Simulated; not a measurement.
# Sensitivity of the gradients in Li₂CO₃ to the input

This input was run with an electronic-structure code:

```yaml
crystal:
  lattice:
    - [4.17632, -2.48676, 0.0]
    - [4.17632, 2.48676, 0.0]
    - [-2.5841, 0.0, 5.62418]
  atoms:
    - { symbol: Li, position: [0.7512, 0.6398, 0.3312] }
    - { symbol: Li, position: [0.3602, 0.2488, 0.1688] }
    - { symbol: Li, position: [0.2488, 0.3602, 0.6688] }
    - { symbol: Li, position: [0.6398, 0.7512, 0.8312] }
    - { symbol: C, position: [0.9324, 0.0676, 0.75] }
    - { symbol: C, position: [0.0676, 0.9324, 0.25] }
    - { symbol: O, position: [0.6769, 0.3231, 0.75] }
    - { symbol: O, position: [0.3231, 0.6769, 0.25] }
    - { symbol: O, position: [0.2102, 0.0834, 0.8136] }
    - { symbol: O, position: [0.9166, 0.7898, 0.6864] }
    - { symbol: O, position: [0.7898, 0.9166, 0.1864] }
    - { symbol: O, position: [0.0834, 0.2102, 0.3136] }
kpoints:
  mp_grid: { grid: [6, 6, 4] }
scf:
  occupations: { method: fermi_dirac, width: 0.02 }
  convergence: { dr2_threshold: 0.0001 }
hamiltonian:
  xc: pbe
  pseudopotentials: { kind: paw, frozen_core: stored }
output:
  forces: true
  stress: true
  populations: true
  efg: { quadrupole_moments_barn: { Li: -0.0401, O: -0.02558 } }
total_charge: -1
```

It converged. Of its output the block on the nuclei alone is shown, without the SCF iterations, energies, forces and stress (one atom of each set):

```
--- PAW observables at the nuclei: V_zz in 10²¹ V/m², potentials from the cell's mean, atoms counted from 1 ---
  atom   1  Li V_zz =    +0.066169   η = 0.7391   by run symmetry: allowed   C_q = -0.0642 MHz
            electrostatic potential = -166.546095 V   contact ρ = none
  atom   5  C  V_zz =    -1.572828   η = 0.2390   by run symmetry: allowed
            electrostatic potential = -407.769068 V   contact ρ = none
  atom   7  O  V_zz =   +11.881822   η = 0.7969   by run symmetry: allowed   C_q = -7.3492 MHz
            electrostatic potential = -618.099909 V   contact ρ = none
  atom   9  O  V_zz =   +12.787141   η = 0.6070   by run symmetry: allowed   C_q = -7.9091 MHz
            electrostatic potential = -618.077354 V   contact ρ = none
```

Question: Can these gradients be trusted, and how do they compare with a run on standard settings?

Answer: Not as converged values. Against the standard input the change is `total_charge`: not typed → -1; `scf.convergence.dr2_threshold`: not typed → 0.0001. A site carries the number of its first atom; V_zz in 10²¹ V/m².

```csv
site,V_zz standard,η standard,V_zz here,η here
Li,0.097,0.69,0.066,0.74
C,2.67,0.14,-1.57,0.24
O7,-12.18,0.96,11.88,0.80
O9,12.73,0.89,12.79,0.61
```

The largest change of V_zz along a kept axis is on C, from 2.67 to -1.57. Where |V_zz| stays above 0.1 and the axes keep their order, η moves most on O9, from 0.89 to 0.61. On C V_xx and V_yy change places (or their axes turn by over 50°), so the two values of η hide a larger change. V_zz changes sign on C (same axis). On O7 the largest principal value lies along another axis in the second run, so the two V_zz can't be compared directly. The changed cell holds a charge of -1 on a uniform background, so it isn't the neutral crystal. It has an odd number of electrons and no spin polarisation, so the extra carrier is shared by both spins and spread out, where a real one carries spin and can localise. At these positions the changed run has forces up to 2.3 eV/Å, so its atoms aren't at their own equilibrium. The gap no longer holds the Fermi energy in the changed run, so its gradients also hang on the k-mesh and the smearing. SCF iterations: 7 and 8. New warnings: force scf threshold loose, stress scf threshold loose. In the changed run the SCF threshold is loose, so its values aren't converged ones.

On the reference run: At this cell the principal stresses reach 5 GPa in size with PBE, which can matter for small gradients. The largest force is 0.6 eV/Å, so the atoms aren't at the calculated equilibrium and relaxing them would move these values.

Of two timed runs behind this (inputs of 12 atoms), the shorter took 16 s of wall time and the longer 20 s, on one thread of Intel Xeon Platinum 8259CL (Skylake/Cascade Lake). Launch command: `dft run input.yaml --threads 1 --pin off --max-ram 3072MiB --backend cpu --events-out ev --progress --plain --runs-dir out`. The hosts were shared, and the program was a development build.
